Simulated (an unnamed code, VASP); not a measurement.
LiTaO3: VASP beside the unnamed code

File INCAR:

```
SYSTEM = LiTaO3
PREC     = Accurate       ! precision mode
ENCUT    = 520            ! plane-wave cutoff, eV
EDIFF    = 1E-7           ! SCF threshold, eV
ISMEAR   = -1             ! smearing method
SIGMA    = 0.05           ! smearing width, eV
LREAL    = .False.        ! projectors in reciprocal space
LASPH    = .True.         ! aspherical terms in the spheres
NELM     = 80             ! most SCF steps
ALGO     = Normal         ! electronic algorithm
ISIF     = 2              ! what is computed and relaxed
LWAVE    = .False.        ! write WAVECAR
LCHARG   = .False.        ! write CHGCAR
GGA      = PE             ! functional
IBRION   = 2              ! ionic algorithm
NSW      = 40             ! ionic steps
EDIFFG   = -0.01          ! ionic threshold
```

KPOINTS

```
regular mesh
0
Gamma
  5 5 5
  0 0 0
```

The input POSCAR:

```
LiTaO3
1.0
    2.5770000000      1.4878316437      4.4105600000
   -2.5770000000      1.4878316437      4.4105600000
    0.0000000000     -2.9756632874      4.4105600000
Ta O Li
2 6 2
Direct
    0.4991000000      0.4991000000      0.4991000000
    0.9991000000      0.9991000000      0.9991000000
    0.1363000000      0.7735700000      0.3807300000
    0.7735700000      0.3807300000      0.1363000000
    0.3807300000      0.1363000000      0.7735700000
    0.8807300000      0.2735700000      0.6363000000
    0.6363000000      0.8807300000      0.2735700000
    0.2735700000      0.6363000000      0.8807300000
    0.2192000000      0.2192000000      0.2192000000
    0.7192000000      0.7192000000      0.7192000000
```

Contents of input.yaml:

```yaml
crystal:
  lattice:
    - [2.577, 1.4878316437, 4.41056]
    - [-2.577, 1.4878316437, 4.41056]
    - [0.0, -2.9756632874, 4.41056]
  atoms:
    - { symbol: Ta, position: [0.4991, 0.4991, 0.4991] }
    - { symbol: Ta, position: [0.9991, 0.9991, 0.9991] }
    - { symbol: O, position: [0.1363, 0.77357, 0.38073] }
    - { symbol: O, position: [0.77357, 0.38073, 0.1363] }
    - { symbol: O, position: [0.38073, 0.1363, 0.77357] }
    - { symbol: O, position: [0.88073, 0.27357, 0.6363] }
    - { symbol: O, position: [0.6363, 0.88073, 0.27357] }
    - { symbol: O, position: [0.27357, 0.6363, 0.88073] }
    - { symbol: Li, position: [0.2192, 0.2192, 0.2192] }
    - { symbol: Li, position: [0.7192, 0.7192, 0.7192] }
hamiltonian:
  xc: pbe
  pseudopotentials: { kind: paw }
kpoints:
  mp_grid: { grid: [5, 5, 5] }
scf:
  occupations: { method: fermi_dirac, width: 0.05 }
output:
  forces: true
  stress: true
  eigenvalues: true
  write_density: true
  write_potential: true
  elf: true
  volumetric_format: npy
relax:
  f_tol: 0.01
  max_steps: 40
```

Change from the starting cell: strain = -0.04.

Alike in both runs: task relaxation of the atoms; functional PBE; k mesh 5 × 5 × 5; occupations fermi-dirac, width 0.05 eV; no spin polarisation.

```csv
,VASP,unnamed code
version,VASP 6.6.1,unnamed code
potentials or method,"VASP PAW PBE potentials, release 64 (Ta_pv, O, Li_sv)",unnamed-code PAW
plane-wave cutoff (eV),520,420
valence electrons in the cell,64,68
```

VASP gave:

- gap on the k mesh at the Fermi level, each at its own relaxed structure (eV): 3.96
- energy change over the relaxation (meV/atom): -11

Q: What did the unnamed code give for the same quantities?

A: gap on the k mesh at the Fermi level, each at its own relaxed structure (eV): 4.04; energy change over the relaxation (meV/atom): -9.

The two sets of potentials don't hold the same shells in valence.

Caveats: spin-orbit coupling is left out, which moves the levels of the heavy elements; an odd mesh through Γ misses points on the zone boundary, where band edges often lie (VASP); odd divisions of the mesh miss points on the zone boundary, where band edges often lie, so the gap on the mesh can be too wide (unnamed code).

Cost of the runs:

|  | VASP | unnamed code |
| --- | --- | --- |
| wall time | not given | 18 s |
| run on | 1 core | 4 threads |
| processor | AMD EPYC 9R45 (Zen 5) | Arm Neoverse V1 |
| launch command | `mpirun -np 1 vasp_std > vasp.out` | `dft run input.yaml --threads 4 --pin off --max-ram 11264MiB --backend cpu --events-out ev --progress --plain --runs-dir out` |

Each run was timed once on a shared host, so it is rough. The unnamed code's time covers its whole relaxation, of 7 steps. The unnamed code was a development build.
